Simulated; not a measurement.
# Sr as a substitutional atom in several crystals

Calculated with a plane-wave PAW code (scalar-relativistic, PAW set soft_2), not measured. Atoms are relaxed in small periodic supercells at the host's cell. Formation energies are those of the neutral defect, with atoms from and to the elements' standard states and no corrections; they are left out where an element with a U changes, an open 4f shell is known to end too high at times, atoms moved far or the cell holds a carrier in a band. Distances are those to the atoms of the nearest element, out to 1.25 times the shortest (mean and range); atoms of other elements can lie among them. They are left out where the atom moved off its site or the cell is too small to hold the shell. Moments under 0.05 μB aren't shown.

| host | gap of the host (eV) | method | host atoms | formation energy (eV) | nearest element, host → defect (Å) | notes |
| --- | --- | --- | --- | --- | --- | --- |
| ZnS (group 216), on Zn | 2.1 | PBEsol | 32 | -0.97 | 4 S: 2.32 → 2.71 | a |
| ZnS (group 216), on Zn | 2.0 | PBE | 32 | -1.06 | 4 S: 2.36 → 2.74 | a |
| Ga2O3 (group 12), on Ga | 2.0 | PBE | 40 | – | 6 O: 2.03 (1.97 to 2.11) → 2.38 (2.29 to 2.46) | b c |
| ZnSe (group 216), on Zn | 1.2 | PBEsol | 32 | -1.08 | 4 Se: 2.44 → 2.84 | a |
| ZnSe (group 216), on Zn | 1.2 | PBE | 54 | -1.00 | 4 Se: 2.48 → 2.85 | a |
| PbTe (group 225), on Pb | 0.8 | PBE | 54 | -2.57 | 6 Te: 3.28 → 3.32 | a |
| PbTe (group 225), on Pb | 0.6 | PBEsol | 32 | -2.50 | 6 Te: 3.22 → 3.26 | a |
| CdTe (group 216), on Cd | 0.6 | PBEsol | 32 | -1.58 | 4 Te: 2.81 → 3.11 | a |

Notes: a, atoms kept the symmetry of the start, so a distorted state could lie lower; b, one start alone; c, the neutral cell holds a carrier in a band of the host.

Among the PBEsol rows the formation energy rises in the order PbTe (group 225), on Pb (-2.50), CdTe (group 216), on Cd (-1.58), ZnSe (group 216), on Zn (-1.08), ZnS (group 216), on Zn (-0.97).

Caveats: small cells.

Timing: 34 of the runs behind this took 0.63 s to 4.9 min of wall time each (median 6.3 s), on 8 threads of Arm Neoverse V1 or Arm Neoverse V2. Among them: PBE cell relaxation (4 runs, 2 to 10 atoms), 1.1 to 37 s each; PBEsol cell relaxation (4 runs, 2 atoms), 1.5 to 3.5 s each; PBEsol single point (4 runs, 32 atoms), 6.2 to 17 s each; PBEsol relaxation (4 runs, 32 atoms), 29 to 91 s each; PBE relaxation (5 runs, 32 to 54 atoms), 23 s to 4.7 min each; PBE phonon run, 4.9 min. Each time covers all that its run computed. The machines were shared, and the program was a development build.
